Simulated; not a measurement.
# Strain response of AlP

Theory: DFT PBE, scalar-relativistic, plane waves, PAW. Run with 420 eV cutoff, 9×9×4 k-mesh, Gaussian smearing of 0.02 eV, no spin polarisation.

Starting point, cell and atoms relaxed:

```
Al P
1.0
     3.88768    0.00000    0.00000
    -1.94384    3.36683    0.00000
     0.00000    0.00000    6.38072
Al P
2 2
Direct
  0.33333 0.66667 0.00004
  0.66667 0.33333 0.50004
  0.33333 0.66667 0.37496
  0.66667 0.33333 0.87496
```

Deformation: uniaxial strain along c, with the lengths of a and b and the atoms relaxed and the angles held, all within the symmetry that the strain leaves. Energies are extrapolated to zero smearing. Gaps are Kohn–Sham gaps over the whole zone.

```csv
strain (%),ΔE (meV/atom),a (Å),b (Å),c (Å),gap (eV)
-4.5,20.5,3.926,3.926,6.094,1.46
-3.0,9.1,3.913,3.913,6.189,1.67
-1.5,2.3,3.900,3.900,6.285,1.88
+0.0,0.0,3.888,3.888,6.381,1.96
+1.5,2.2,3.876,3.876,6.476,1.98
+3.0,8.7,3.866,3.866,6.572,1.88
+4.5,19.3,3.857,3.857,6.668,1.78
```

(1) What stiffness (1/V) d²E/dε² at zero strain does a cubic fit over all points give?

(2) How does the free axis a answer a small strain?

(3) How fast does the gap move with strain on either side?

Answers

(1) A cubic fit gives (1/V) d²E/dε² = 151 GPa at zero strain (Young's modulus along this axis, angles held).

(2) Between the innermost points its strain is -0.20 times the applied one.

(3) 57 meV per percent on the compressed side and 14 meV per percent on the stretched side; it is indirect at -1.5 %, indirect at zero and indirect at +1.5 %.

This wurtzite form isn't the usual stable structure of the compound.

Run times: 14 of the runs behind this (inputs of 4 atoms) took 4.2 to 26 s of wall time each (median 8.3 s), on one thread of Arm Neoverse V1 or Intel Xeon 6975P-C (Granite Rapids). For example: PBE single point, 4.2 s; PBE cell relaxation (6 runs), 17 to 26 s each. Launch command: `dft run input.yaml --threads 1 --pin off --max-ram 2560MiB --backend cpu --events-out ev --progress --plain --runs-dir out`. Each time covers all that its run computed. The hosts were shared, and the program was a development build.
